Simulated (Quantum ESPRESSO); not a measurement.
**AlAs under changes of volume**

One of the cells (22.675 Å³/atom); the others are scaled copies at fixed shape and fractional positions:

```
As Al
1.0
     0.00000    2.83040    2.83040
     2.83040    0.00000    2.83040
     2.83040    2.83040    0.00000
As Al
1 1
Cartesian
  4.2456 4.2456 4.2456
  0.0000 0.0000 0.0000
```

- Program: Quantum ESPRESSO 7.5
- Functional: PBE
- Potentials or basis: SSSP 1.3 efficiency PBE
- Cutoff: 748 eV
- Density cutoff: 5987 eV
- k mesh: 8 × 8 × 8
- Occupations: fermi-dirac, width 0.05 eV
- Spin: no spin polarisation

| volume (Å³/atom) | energy over the lowest point (meV/atom) | pressure (GPa) | gap on the mesh (eV) |
| --- | --- | --- | --- |
| 21.314 | 52.96 | 8.3 | 1.31 |
| 21.768 | ? | ? | ? |
| 22.221 | 17.31 | 4.4 | 1.39 |
| 22.675 | 7.20 | 2.7 | 1.43 |
| 23.128 | 1.58 | 1.2 | 1.46 |
| 23.582 | 0.00 | -0.1 | 1.49 |
| 24.035 | 2.07 | -1.3 | 1.52 |

Question: What does the run at 21.768 Å³/atom give?

Answer: Energy over the lowest point 32.38 meV/atom; pressure 6.3 GPa; gap on the mesh 1.35 eV.

Worked out: A Birch-Murnaghan fit of order 3 (a polynomial in V^(-2/3)) to the other rows has its minimum at 23.54 Å³/atom with B0 = V·E''(V) = 67 GPa and B' = 4.3. It gives 32.36 meV/atom at 21.768 Å³/atom, against the run's 32.38, and -dE/dV = 6.3 GPa, against 6.3. A straight line through the other rows of the gap, of slope 1.74 eV per unit of ln V, gives 1.35 eV, against the run's 1.35.

Energies are extrapolated to zero smearing.

A mesh can miss the band edges. Spin-orbit coupling on As is left out.

Timing: 7 timed runs behind this (PBE single point; inputs of 2 atoms) took 15 to 21 s of wall time each (median 17 s), on one thread of Arm Neoverse V1. Launch command: `OMP_NUM_THREADS=1 pw.x -in pw.in > pw.out`. The hosts were shared with other jobs, which can slow a run.
